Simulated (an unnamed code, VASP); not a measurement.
Two plane-wave programs on TiCo

```
Ti Co
1.0
     2.99605    0.00000    0.00000
     0.00000    2.99605    0.00000
     0.00000    0.00000    2.99605
Ti Co
1 1
Direct
  0.50000 0.50000 0.50000
  0.00000 0.00000 0.00000
```

Alike in both runs: task relaxation of cell and atoms; functional PBE; k mesh 14 × 14 × 14; occupations gaussian, width 0.1 eV; collinear spin.

|  | VASP | unnamed code |
| --- | --- | --- |
| version | VASP 6.6.1 | unnamed code |
| potentials or method | VASP PAW PBE potentials, release 64 (Ti_sv, Co) | scalar-relativistic, plane waves, PAW |
| plane-wave cutoff (eV) | 600 | 420 |
| valence electrons in the cell | 21 | 29 |

|  | VASP | unnamed code | unnamed code less VASP |
| --- | --- | --- | --- |
| gap on the k mesh at the Fermi level, each at its own relaxed structure (eV) | none | none | - |
| net moment per atom (μB) | 0.44 | 0.44 | +0.008 |
| size of the moment on the site where the two differ most (μB) | 0.95 | 0.99 | +0.042 |
| relaxed volume (Å³/atom) | 13.26 | 13.31 | +0.049 |
| relaxed cell length with the largest relative difference (Å) | 2.982 | 2.986 | +0.0037 |
| energy change over the relaxation (meV/atom) | -1 | -1 | +0.6 |

Site moments also hang on the region over which each program counts them. A gap of «none» marks a metal or a gap that the smearing closes. The two sets of potentials don't hold the same shells in valence.

Cost of the runs:

- unnamed code: 58 s of wall time on 1 thread (processor not recorded), started by `dft run input.yaml --threads 1 --pin off --max-ram 1331MiB --backend cpu --events-out ev --progress --plain --runs-dir out`.

Each run was timed once on a shared host, so it is rough. The unnamed code's time covers its whole relaxation, of 3 steps. The unnamed code was a development build.
